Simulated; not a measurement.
A run on Co$_{3}$W that went wrong

The input below was meant for crystalline Co$_{3}$W, with PBE, plane waves and PAW.

```yaml
crystal:
  lattice:
    - [5.1199999708, 0.0, 0.0]
    - [-2.5599999854, 4.4340500421, 0.0]
    - [0.0, 0.0, 4.12]
  atoms:
    - { symbol: Co, position: [0.833, 0.666, 0.25], spin: 0.44 }
    - { symbol: Co, position: [0.167, 0.833, 0.75], spin: 0.44 }
    - { symbol: Co, position: [0.334, 0.167, 0.25], spin: 0.44 }
    - { symbol: Co, position: [0.167, 0.334, 0.75], spin: 0.44 }
    - { symbol: Co, position: [0.833, 0.167, 0.25], spin: 0.44 }
    - { symbol: Co, position: [0.666, 0.833, 0.75], spin: 0.44 }
    - { symbol: W, position: [0.3333333333, 0.6666666667, 0.25], spin: -0.15 }
    - { symbol: W, position: [0.6666666667, 0.3333333333, 0.75], spin: -0.15 }
basis:
  ecutwfc: 420
kpoints:
  mp_grid: { grid: [1, 1, 1] }
hamiltonian:
  xc: pbe
scf:
  occupations: { method: gaussian, width: 0.1 }
output:
  forces: true
  stress: true
  eigenvalues: true
  populations: true
magnetization:
  spin_polarized: true
```

Command:

```bash
dft run input.yaml --threads 2 --pin off --max-ram 5120MiB --backend cpu --events-out ev --progress --plain --runs-dir out
```

The program printed (HF is the Harris–Foulkes energy, dr2 the density residual in eV):

```text
Pseudopotential: Co, paw, valence charge 17, recommended cutoff 420 eV (normal)
Pseudopotential: W, paw, valence charge 14, recommended cutoff 420 eV (normal)
Crystal: 8 atoms, lattice volume = 93.534 Å³
Basis set: ecut = 420 eV, 1843 PW (Γ), exchange–correlation on 72×72×60 points (8 copies of the dense FFT grid, shifted against one another)
Bands: 80, of which v1, the nominal top of the filled ones, is band 65 counted from 1 (64 counted from 0)
Symmetry: 24 space group operations
Space group: P63/mmc (ITA 194), of the structure as read, at distance tolerance 4.5e-5 Å
k-points: 1
Initial density: superposition of atomic densities
Starting moments: Σ|m| = 2.94 μB on 8 of 8 sites
SCF iter   1: HF=-51524.072772 eV  Δρ=6.97e-2 (↑6.42e-2 ↓6.97e-2) dr2=9.48e0  dr2_m=1.49e-1  M=2.000 μB ∫|m|=2.779 μB
spin=Collinear: Resta preconditioning applied to the charge; magnetization (m = ρ↑ − ρ↓) channel mixes plain (no charge-response kernel on spin).
SCF iter   2: HF=-51520.977765 eV  Δρ=2.88e-2 (↑2.59e-2 ↓2.88e-2) dr2=2.35e0  dr2_m=8.82e-2  M=2.000 μB ∫|m|=2.881 μB
SCF iter   3: HF=-51523.127304 eV  Δρ=2.16e-2 (↑2.16e-2 ↓2.01e-2) dr2=1.77e0  dr2_m=4.04e-2  M=2.000 μB ∫|m|=2.953 μB
SCF iter   4: HF=-51525.664028 eV  Δρ=1.84e-2 (↑1.84e-2 ↓1.84e-2) dr2=1.15e0  dr2_m=2.90e-3  M=1.892 μB ∫|m|=2.983 μB
   ...
SCF iter  13: HF=-51526.005687 eV  Δρ=1.03e-5 (↑4.92e-6 ↓1.03e-5) dr2=9.10e-8  dr2_m=2.53e-8  M=0.822 μB ∫|m|=2.961 μB
SCF iter  14: HF=-51526.005687 eV  Δρ=2.35e-6 (↑2.35e-6 ↓2.20e-6) dr2=4.25e-9  dr2_m=3.35e-9  M=0.822 μB ∫|m|=2.961 μB
SCF iter  15: F=-51526.005687 eV  HF=-51526.005687 eV  Δρ=9.09e-7 (↑6.56e-7 ↓9.09e-7) dr2=2.46e-9  dr2_m=3.28e-11  M=0.822 μB ∫|m|=2.961 μB
SCF 1 converged in 15 iterations: F = -51526.005687 eV  dr2 = 2.46e-9
SCF converged after 15 iterations
Magnetization: 0.8220 μB (65.4110 up, 64.5890 down)
Absolute magnetization: 2.9666 μB (∫|ρ↑−ρ↓|, with the PAW one-centre terms)
Per-site moments (μB) at R_I (Å): [(0.2880, 1.0451), (0.2880, 1.0451), (0.2880, 1.0451), (0.2880, 1.0451), (0.2880, 1.0451), (0.2880, 1.0451), (-0.1384, 1.0451), (-0.1384, 1.0451)]
Free energy (F): -51526.005687 eV
E sigma→0 (E₀):  -51525.976870 eV
Entropy (-TS):   -0.057634 eV (-7.204 meV/atom)
Fermi energy:    21.098553 eV
--- Forces (eV/Å), atoms counted from 1 ---
  atom   1  Co     0.00000000     1.81221375     0.00000000
  atom   2  Co    -1.56942315     0.90610688     0.00000000
  atom   3  Co    -1.56942315    -0.90610688    -0.00000000
  atom   4  Co     0.00000000    -1.81221375    -0.00000000
  atom   5  Co     1.56942315    -0.90610688    -0.00000000
  atom   6  Co     1.56942315     0.90610688     0.00000000
  atom   7  W      0.00000000     0.00000000    -0.00000000
  atom   8  W      0.00000000     0.00000000     0.00000000
--- Stress (GPa, compression-positive) ---
      -10.255388      -0.000000       0.000000
        0.000000     -10.255388      -0.000000
        0.000000      -0.000000       9.493436
  P = ⅓ Tr σ = -3.6724 GPa (-36.724 kbar)
```

**Question.** Which fault does the input hold?
A. One k-point for a metal
B. A charge on a gapped cell under fixed occupations
C. A cutoff far under the potentials' need
D. Plain mixing at a large step in a long cell
E. A cutoff meant in rydberg typed as eV

**Answer.** A. One point can't sample a Fermi surface. The cure is a converged mesh.

The change to the input:

```diff
 kpoints:
-  mp_grid: { grid: [1, 1, 1] }
+  mp_grid: { grid: [12, 12, 10] }
```

With the mended input the run converges and gives a pressure of -1.74 GPa, a largest force of 0.767 eV/Å, no gap, site moments (μB) Co +0.40 (×6), W -0.14 (×2). The faulty run's energy lay 150 meV per atom higher. The faulty run also carried warnings: stability check not made.

The mended run took 4.2 min on 2 threads of Intel(R) Xeon(R) Processor @ 2.50GHz (Skylake/Cascade Lake), on a shared host, peak memory 1.4 GiB.